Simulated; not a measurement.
**Graphite: r²SCAN0 at the r²SCAN geometry**

How do the levels change when part of the exchange is made exact, and what does it cost? Spin polarisation is left out. The geometry was relaxed under r²SCAN beforehand and is kept. Exact exchange is dear, so the k-mesh is coarse, and r²SCAN is run on the same mesh for comparison.

Method: DFT, plane waves (500 eV) with PBE-made PAW files, scalar-relativistic; functionals as named at each step.

**Experimental background.**

The room-temperature lattice constants, quoted from earlier experiment, are a = 2.462 Å and c = 6.707 Å [6]. X-ray diffraction on SP-1 graphite powder gives a layer spacing of 3.36 Å [8], within 0.01 Å of half that c. A static calculation should be compared with a shorter c: cooling to low temperature removes roughly 0.04 Å, and zero-point motion accounts for a further small expansion. The in-plane constant hardly changes on cooling.

The interlayer energy scatters widely, partly because its definition varies. Thermal desorption of polyaromatic hydrocarbons gives a binding energy of 52 ± 5 meV per carbon atom, which the source identifies with the interlayer cohesive energy; it derives a cleavage energy of 61 ± 5 meV/atom from this [7]. Earlier results quoted there are 43 ± 5 meV/atom from heats of wetting and 35 meV/atom from the radial deformation of multi-wall nanotubes [7]. All these routes are indirect.

Force microscopy at 22 °C in ambient air gives average cohesion energies of 0.328 ± 0.028 J/m² for normal separation and 0.361 ± 0.014 J/m² for shear; the source suggests that friction may slightly raise the shear value [4]. Earlier measurements on micrometre-sized square mesas, quoted there, gave 0.35 and 0.37 ± 0.01 J/m², while one on much smaller circular mesas was about a third lower [4]. Energies of 0.33 to 0.37 J/m² correspond to roughly 54 to 61 meV per surface atom. They belong beside a calculated cleavage energy, not the slightly smaller cost of removing one layer.

Inelastic x-ray scattering on a single crystallite of a natural flake, with a total resolution of 3 meV, places the E2g LO mode at 196.0 meV and the B2g out-of-plane optical mode at 107.6 meV, both near Γ [3]. The out-of-phase layer mode ZO′ lies at 13.6 and 23.3 meV at 0.16 and 0.4 of the way from Γ to M [3]. Extrapolation to Γ falls about 3 meV below the 15.7 meV quoted from neutron scattering, which the source regards as agreement [3]. The two finite-wavevector points make the more direct test of a calculated dispersion.

For the electronic structure, valence-band photoemission from HOPG shows features near 3.0 eV (2p-π), 6.0 eV (2p-σ+π), 8.0 eV (2p-σ) and 10.0 eV (2s-σ) [9]. These suit comparison with a cross-section-weighted density of states, not with band energies at a single k-point. The C 1s binding energy is 284.4 ± 0.05 eV [2]. Room-temperature absorption at the carbon K edge of HOPG has π* and σ* resonances around 285 and 292 eV [5]; the core hole pulls spectral weight to lower energy than in the ground-state density of empty states.

Ellipsometry on HOPG at 23 K and 543.5 nm gives n = 2.645 ± 0.030 and k = 0.964 ± 0.037 [1]. The source lists literature values from 2.15 to 2.73 for n and from 0.57 to 1.94 for k, so k in particular is poorly settled. These are effective isotropic constants, so neither should be equated with a calculated in-plane component.

Sources

[1] "Ellipsometry with polarisation analysis at cryogenic temperatures inside a vacuum chamber" (2013, arXiv:1307.5879)
[2] "Highly Boron-Doped Graphite and Diamond Synthesized From Adamantane and Ortho-Carborane under High Pressure" (2021, arXiv:2108.04709)
[3] "The phonon dispersion of graphite by inelastic x-ray scattering" (2007, arXiv:0705.2418)
[4] "Direct measurements of interfacial adhesion in 2D materials and van der Waals heterostructures in ambient air" (2020, doi:10.1038/s41467-020-19411-7)
[5] "Defect-induced magnetism in graphite through neutron irradiation" (2014, arXiv:1410.1308)
[6] "Defect topology and annihilation by cooperative cascading movement of atoms in highly neutron irradiated graphite" (2020, arXiv:2002.05975)
[7] "The interlayer cohesive energy of graphite from thermal desorption of polyaromatic hydrocarbons" (2003, arXiv:cond-mat/0308451)
[8] "Reversible Fluorination of Graphene: towards a Two-Dimensional Wide Bandgap Semiconductor" (2010, arXiv:1005.0113)
[9] "Chemical Modification of Graphene Oxide by Nitrogenation: An X-ray Absorption and Emission Spectroscopy Study" (2017, doi:10.1038/srep42235)

The runs below aren't set against these values.

**1. The system as given**

Symmetry: P6_3/mmc, No. 194, hexagonal system. Conventional cell: a = 2.456 Å, b = 2.456 Å, c = 7.011 Å, α = 90.00°, β = 90.00°, γ = 120.00°. C (site symmetry -6m2) has 3 C at 1.42 Å as nearest neighbours.

Structure file:

```
C
1.0
     2.45591    0.00000    0.00000
    -1.22796    2.12688    0.00000
     0.00000    0.00000    7.01063
C
4
Direct
  0.00000 0.00000 0.25000
  0.00000 0.00000 0.75000
  0.33333 0.66667 0.25000
  0.66667 0.33333 0.75000
```

**2. r²SCAN, coarse mesh**

The run with r²SCAN.

input.yaml reads:

```yaml
crystal:
  lattice:
    - [2.4559134469, 0.0, 0.0]
    - [-1.2279567235, 2.1268834345, 0.0]
    - [0.0, 0.0, 7.0106290883]
  atoms:
    - { symbol: C, position: [1.0, 1.0, 0.25] }
    - { symbol: C, position: [0.0, 0.0, 0.75] }
    - { symbol: C, position: [0.3333333333, 0.6666666667, 0.25] }
    - { symbol: C, position: [0.6666666667, 0.3333333333, 0.75] }
hamiltonian:
  xc: r2scan
  pseudopotentials:
    kind: paw
    paw:
      C: "pseudopotentials/C.paw"
basis:
  ecutwfc: 500
  fft_grid_basis: typed
kpoints:
  mp_grid: { grid: [8, 8, 3], shift: [0, 0, 0] }
magnetization:
  spin_polarized: false
scf:
  occupations: { method: fermi_dirac, width: 0.1 }
```

Log, cut to the lines that bear on the results:

```text
Warning: RAYON_NUM_THREADS=4 ignored (pool sized by the plan → 4); use --threads N
[...]
Pseudopotentials: kind: paw
Pseudopotential: C, paw, valence charge 4, recommended cutoff 500 eV (meta_gga), <dir>
Functional definition: r2SCAN
[...]
Crystal: 4 atoms, lattice volume = 36.620 Å³
Basis set: ecut = 500 eV, 943 PW (Γ), exchange–correlation on 72×72×216 points (64 copies of the dense FFT grid, shifted against one another)
Bands: 12, of which v1, the nominal top of the filled ones, is band 8 counted from 1 (7 counted from 0)
Symmetry: 24 space group operations
Space group: P63/mmc (ITA 194), of the structure as read, at distance tolerance 3.3e-5 Å
k-points: 20 of 192
[...]
SCF iter   1: F=—  HF=-1006.598842 eV  |F-HF|=—  |Δ(HF+E_count)|=         —  Δρ=7.37e-3  dr2=5.59e-3  dr2_τ=8.25e-1  ethr=1.77e-3  ⟨swp⟩=5.9  Hψ=1346  notcnv=0
[...]
SCF iter   7: F=-1006.674936 eV  HF=-1006.674936 eV  |F-HF|=1.92e-10  |Δ(HF+E_count)|=   1.26e-8  Δρ=1.50e-6  dr2=4.63e-10  dr2_τ=1.08e-10  ethr=6.25e-10  ⟨swp⟩=2.5  Hψ=526  notcnv=0
[...]
SCF converged after 7 iterations
Free energy (F): -1006.674936 eV
[...]
E sigma→0 (E₀):  -1006.674922 eV
Entropy (-TS):   -0.000029 eV (-0.007 meV/atom)
Fermi energy:    6.571807 eV
[...]
```

Wall time 0.42 s (4 threads of an x86-64 CPU, shared host); peak memory 0.38 GiB.

**3. r²SCAN0, coarse mesh**

The run with r²SCAN0.

Changes to input.yaml since step 2:

```diff
@@ -11,3 +11,3 @@
 hamiltonian:
-  xc: r2scan
+  xc: r2scan0
   pseudopotentials:
```

Log, cut to the lines that bear on the results:

```text
Warning: RAYON_NUM_THREADS=4 ignored (pool sized by the plan → 4); use --threads N
[...]
[... 2 set-up lines as earlier in the session ...]
Functional definition: r2SCAN0
[...]
Crystal: 4 atoms, lattice volume = 36.620 Å³
Basis set: ecut = 500 eV, 943 PW (Γ), exchange–correlation on 72×72×216 points (64 copies of the dense FFT grid, shifted against one another)
Bands: 12, of which v1, the nominal top of the filled ones, is band 8 counted from 1 (7 counted from 0)
[... 2 set-up lines as earlier in the session ...]
k-points: 20 of 192
[...]
SCF iter   1: F=—  HF=-1006.598358 eV  |F-HF|=—  |Δ(HF+E_count)|=         —  Δρ=7.40e-3  dr2=5.68e-3  dr2_τ=8.23e-1  ethr=1.77e-3  ⟨swp⟩=9.7  Hψ=1260  notcnv=0
[...]
SCF 1 stopped early in 4 iterations: F = -1006.674496 eV  dr2 = 9.06e-5
[...]
hybrid outer 2: dexx = +6.931e-8 eV, tail = 3.27e-8 eV, Δε = 7.74e-4 eV (about 6.99e-5 eV left of the loop's levels)
hybrid SCF converged: 2 outer / 8 inner (+4 warm-up), last move |dexx| = 6.93e-8 eV, tail = 3.27e-8 eV
Stability not checked: this state was not tested for a lower state beside it, because the functional holds exact exchange (a hybrid, or Hartree-Fock), whose exchange loop this test does not read (fock_operator; see scf.lower_state_search)
Free energy (F): -1006.115008 eV
Frozen-core exchange: fock
[...]
E sigma→0 (E₀):  -1006.115008 eV
Entropy (-TS):   -0.000000 eV (-0.000 meV/atom)
Fermi energy:    6.557328 eV
[...]
--- Band table (eV; the first three rows and the last of 20) ---
  k-point 0: bands = ["-16.9276", "-16.7025", "-3.9461", "-2.1741", "2.0097", "2.0097", "2.0226", "2.0226", "11.1416"]
[...]
  guard bands above this table: 3 of the run's 12 bands. The solve was not asked for them (output.publish_guard_bands: true or output.eigenvalues: true publishes all)
```

It took 3.4 s on 4 threads of an x86-64 CPU, shared host; peak memory 0.95 GiB.

**4. Side by side**

| functional | gap on the mesh | Fermi energy (eV) | SCF cycles | exchange loops | CPU time |
| --- | --- | --- | --- | --- | --- |
| r²SCAN | 1.90 eV | 6.572 | 7 | - | 0.9 s |
| r²SCAN0 | 2.83 eV | 6.557 | 12 | 2 | 9.5 s |

**5. What came out**

| quantity | value |
| --- | --- |
| r²SCAN: gap | 1.90 eV |
| r²SCAN0: gap | 2.83 eV |
| r²SCAN0: SCF cycles, exchange loops | 12, 2 |
| r²SCAN0: CPU time over that of r²SCAN | 11 |

In words: The gap goes from 1.90 eV under r²SCAN to 2.83 eV under r²SCAN0. The hybrid took 11 times as much CPU time as r²SCAN on the same settings. The exchange operator of r²SCAN0 was renewed in 2 outer loops. The cell taken over is 4 % larger than the measured one (8.82 Å³/atom, COD). Real carbon in this structure is a semimetal; the mesh holds no K point, where the bands touch, so this gap is an artefact of the mesh. The total energies in the logs cannot be compared from one functional to another.
